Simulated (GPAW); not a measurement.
Runs of GPAW 26.7.0 on I. It takes space group Fmmm (No. 69, orthorhombic). Conventional cell: a = 4.384 Å, b = 4.731 Å, c = 7.820 Å, α = 90.00°, β = 90.00°, γ = 90.00°. Around I (site symmetry mmm) lie 4 I at 3.23 Å. 

| task | level | potentials or basis | cell | cutoff (eV) | band path | band points | optimizer | fmax | max steps | grid spacing | gap on the mesh (eV) | pressure (GPa) | relaxed volume (Å³/atom) |
| --- | --- | --- | --- | --- | --- | --- | --- | --- | --- | --- | --- | --- | --- |
| band structure | LDA | PAW data sets generated in the run's folder for this functional, pw | as given | 600 | GYCDXGZD1HC,C1Z,XH1,HY,LG | 60 | - | - | - | - | - | -2.1 | - |
| relaxation of cell and atoms | MS2 | GPAW PAW data sets (gpaw-data 1.2.1), pw | relaxed | 600 | - | - | BFGS | 0.02 eV/Å | 100 | - | none | 0.0 | 40.35 |
| single point | TB-mBJ | GPAW PAW data sets for LDA (gpaw-data 1.2.1), pw | as given | 600 | - | - | - | - | - | - | none | - | - |
| relaxation of cell and atoms | LDA | the program's PAW data sets (release 1.2.1) made for this functional, pw | relaxed | 600 | - | - | FIRE | 0.05 eV/Å | 100 | - | none | 0.0 | (a) |

Alike in all rows: no spin polarisation; k mesh 7 × 7 × 7; smearing fermi-dirac 0.05 eV.

**Question.** Estimate the missing entries.

**Answer.** (a) 35.77.

Caveats: an odd number of electrons without spin polarisation forces a metal; a magnetic or distorted state may lie lower; the real-space grid changes only in steps as the cell moves (some runs); the PAW data sets were made with another functional, which shifts forces and pressure a little (some runs); spin-orbit coupling is left out, which moves the levels of the heavy elements (some runs); a model potential gives levels but no total energy (some runs).

A k mesh can miss the band edges, and the runs leave out spin-orbit coupling on I.

A gap of «none» marks a metal or a gap under the smearing width.

Wall-clock times: LDA band structure, 44 s; TB-mBJ single point, 1.7 min; LDA cell relaxation, 6.7 min; MS2 cell relaxation, 16 min. They ran on one thread of Arm Neoverse V1. Each time covers all that its run computed. The hosts were shared with other jobs.
